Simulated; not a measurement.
## Li2ZrN2: energy along a strain

Li2ZrN2, P-3m1, a = 3.278 Å, c = 5.434 Å (as given, not relaxed at this level: -7.3 GPa, forces to 0.22 eV/Å). The structure is a Materials Project entry; whether it is the stable form wasn't checked. The program: LDA, PAW, 420 eV, Γ-centred 9×9×6 mesh on 5 atoms, Gaussian smearing 0.05 eV; no spin polarisation. Cell vectors (Å): 3.278 0.000 0.000; -1.639 2.839 0.000; 0.000 0.000 5.434. The cell is strained by x per cent times the pattern (0 1 0 0 0 0) in the order xx yy zz yz xz xy (engineering shears), with fractional coordinates held. y is the free energy over the start, V0 = 10.115 Å³/atom.

| x (%) | y (meV/atom) |
| --- | --- |
| -4.00 | 0.43 |
| -3.00 | -3.56 |
| -2.00 | -4.86 |
| -1.00 | -3.63 |
| 0.00 | 0.00 |
| 1.00 | ? |
| 2.00 | 13.95 |
| 3.00 | 23.95 |
| 3.50 | 29.66 |
| 4.00 | 35.82 |

Problem. Fit y = c1 x + c2 x² + c3 x³ to the other rows, get the stiffness along the pattern, and predict the missing energy.

Solution. Least squares on the rows shown. y = 4.7931 x + 1.1329 x² − 0.023098 x³. The clamped-ion stiffness p·C·p = 2 × 11.33 eV × 160.2 / 10.115 Å³ = 359 GPa, which is C22 in these axes (second derivative at the start, which stands under stress). At x = 1.00 the fit asked for gives 5.90 meV/atom. The run gave 5.91 meV/atom, so the fit is 0.01 meV/atom too low, within twice the rms miss on the fitted rows (0.008 meV/atom).

Cost: 10 of the runs behind this (LDA single point; inputs of 5 atoms) needed 2 to 4.3 s of wall time each (median 4.2 s), on one thread (processor not recorded). The program was a development build.
